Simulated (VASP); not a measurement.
# CsAu: single point with PBE

CsAu:

```
Cs Au
1.0
     4.36879    0.03015    0.03057
     0.03015    4.62427   -0.03015
     0.03057   -0.03015    4.36879
Cs Au
1 1
Direct
  0.50053 0.49299 0.49947
  0.99947 0.00701 0.00053
```

The cell isn't the ideal one: strained and moved within a subgroup.

```json
{
 "Program": "VASP 6.6.1",
 "Task": "single point",
 "Functional": "PBE",
 "Potentials or basis": "VASP PAW PBE potentials, release 64 (Cs_sv, Au)",
 "Cutoff": "520 eV",
 "k mesh": "6 × 6 × 6",
 "Occupations": "gaussian, width 0.02 eV",
 "Spin": "no spin polarisation"
}
```

```
Pressure               : -0.5 GPa
Largest force          : 0.032 eV/Å
Band gap on the k mesh : 1.05 eV, indirect (least direct gap 1.80 eV)
```

Forces in eV/Å, atoms in the order of the input:
```
Cs  -0.005  0.031  0.005
Au   0.005 -0.031 -0.005
```

Stress tensor (GPa, compression positive):
```
-0.21 -0.07 -0.06
-0.07 -0.99  0.07
-0.06  0.07 -0.21
```

Levels at points of the mesh, in eV from the valence-band top:
```tsv
k point	band 7	band 8	band 9	band 10	band 11	band 12	band 13	band 14
(0.00, 0.00, 0.00)	-2.13	-1.87	-1.85	-1.80	4.00	4.00	5.76	6.41
(0.50, 0.00, 0.00)	-1.87	-1.83	-1.83	-0.85	1.16	4.03	4.16	4.69
(0.00, 0.50, 0.00)	-1.84	-1.84	-1.78	-1.08	1.05	4.00	4.63	4.72
(0.50, 0.50, 0.00)	-1.95	-1.93	-1.71	-1.04	3.26	3.45	4.21	6.37
(0.50, 0.00, 0.50)	-2.01	-2.00	-1.63	-0.85	3.40	3.49	4.52	6.15
(0.50, 0.50, 0.50)	-1.87	-1.71	-1.62	0.00	1.80	1.89	1.95	8.18
```

Run time: 22 s on 1 thread of Intel(R) Xeon(R) 6975P-C (Granite Rapids) (shared host), peak memory 0.25 GiB.

Caveat: spin-orbit coupling is left out, which moves the levels of the heavy elements. A k mesh can miss the band edges.
